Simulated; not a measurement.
## YSi2Pd2 (I4/mmm): electronic heat capacity and spin susceptibility from the density of states

All numbers below come from DFT PBE, scalar-relativistic, plane waves, PAW.

Plane waves to 420 eV, a k mesh through Γ of 12×12×12 on the computed 5-atom cell and Gaussian smearing (0.10 eV); no spin polarisation.

Relaxed cell: I4/mmm, a = 4.155 Å, b = 4.155 Å, c = 9.972 Å, α = 90.00°, β = 90.00°, γ = 90.00°, 5 atoms in the primitive cell. Whether it is the stable form of this composition wasn't checked.

The density of states at the Fermi level is 2.311 states/eV in the cell of 5 atoms (1 formula unit; both spins, tetrahedra on a 18×18×18 mesh).

Question: What Sommerfeld coefficient and Pauli susceptibility does this give?

Answer: Per formula unit N(E_F) = 2.311 states/eV. γ = (π²/3) k_B² N(E_F) N_A = 2.357 mJ/(mol K²) per state/eV, so γ = 5.4 mJ/(mol K²), a mole of formula units. χ_P = μ_B² N(E_F) N_A = 3.23×10⁻⁵ emu/mol per state/eV gives 7.5×10⁻⁵ emu/mol. This is the bare band result: a measured γ of the same phase is as a rule larger by a factor 1 + λ from phonons and spin fluctuations, the spin part of χ is larger by the Stoner factor, and a measured χ also holds orbital and core terms. N(E_F) at one energy is sensitive to the mesh where the density of states has sharp peaks.

Cost: 1 run of about 2 core-minutes, on Arm Neoverse V2 (shared hosts).